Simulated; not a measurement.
**CdTe: a trigonal deformation path**

The task here is to estimate one member of a computed series from the others.

The COD entry's cell or inner coordinates are ideal or old and differ from later refinements, so a difference from it is no clean test against experiment.

Method: DFT PBE, scalar-relativistic, plane waves, PAW.

**The structure to begin with**

Symmetry: F-43m, No. 216, cubic system. The conventional cell has a = 6.410 Å, b = 6.410 Å, c = 6.410 Å, α = 90.00°, β = 90.00°, γ = 90.00°. Cd (site symmetry -43m) is surrounded by 4 Te at 2.78 Å. Around Te (site symmetry -43m) lie 4 Cd at 2.78 Å.

Structure file:

```
Cd Te
1.0
     0.00000    3.20500    3.20500
     3.20500    0.00000    3.20500
     3.20500    3.20500    0.00000
Cd Te
1 1
Direct
  0.00000 0.00000 0.00000
  0.75000 0.75000 0.75000
```

No relaxation comes first: the listed cell is the starting point.

The first run:

At fixed volume and fractional coordinates, lengths along (0.577, 0.577, 0.577) are scaled against those across it; ρ is that ratio over its starting value.

The input, input.yaml:

```yaml
crystal:
  lattice:
    - [-1.346015655, 2.6920313099, 2.6920313099]
    - [2.6920313099, -1.346015655, 2.6920313099]
    - [2.6920313099, 2.6920313099, -1.346015655]
  atoms:
    - { symbol: Cd, position: [0.0, 0.0, 0.0] }
    - { symbol: Te, position: [0.75, 0.75, 0.75] }
basis:
  ecutwfc: 420
kpoints:
  mp_grid: { grid: [8, 8, 8] }
hamiltonian:
  xc: pbe
scf:
  occupations: { method: gaussian, width: 0.05 }
output:
  forces: true
  stress: true
  eigenvalues: true
```

Among the steps run: At ρ = 0.500; Point ρ = 2.000; At ρ = 0.710; Point ρ = 1.410; Point ρ = 0.600; Point ρ = 0.850.

One table of the session follows, with a row left open; its other results are not shown here.

It belongs to the step «The scan collected». The scan, with free energies counted from the undisturbed cell:

```
    ρ  ΔE (meV/atom)  pressure (GPa)  gap on the mesh (eV)
0.500         7008.7            74.9                  0.29
0.600         2993.1            37.4                  0.36
0.710              ?               ?                     ?
0.850          198.1             6.8                  0.95
1.000            0.0             4.2                  0.87
1.410          519.5            11.4                  0.00
2.000         1336.9            19.5                  0.00
```

Estimate the missing values for ρ = 0.710.

Worked estimate for «ΔE (meV/atom)». A straight line through the neighbours (0.600, 2993.1) and (0.850, 198.1) gives 2993.1 + (198.1 − 2993.1) × (0.710 − 0.600) / (0.850 − 0.600) = 1763.3; a parabola fitted to 4 rows on both sides gives 1194.9.

As computed: ΔE (meV/atom): 1091.1; pressure (GPa): 17.3; gap on the mesh (eV): 0.76. In «ΔE (meV/atom)» the line misses by +672.2 and the parabola by +103.8.

Where the gap reads zero, the mesh chosen for the insulator is on the coarse side.

Timing: 6 of the runs behind this (PBE single point; inputs of 2 atoms) needed 3.5 to 3.9 s of wall time each (median 3.8 s), on one thread of Intel Xeon 6975P-C (Granite Rapids). Launch command: `dft run input.yaml --threads 1 --pin off --max-ram 2560MiB --backend cpu --events-out ev --progress --plain --runs-dir out`. The hosts were shared, so the times are rough. The program was a development build.
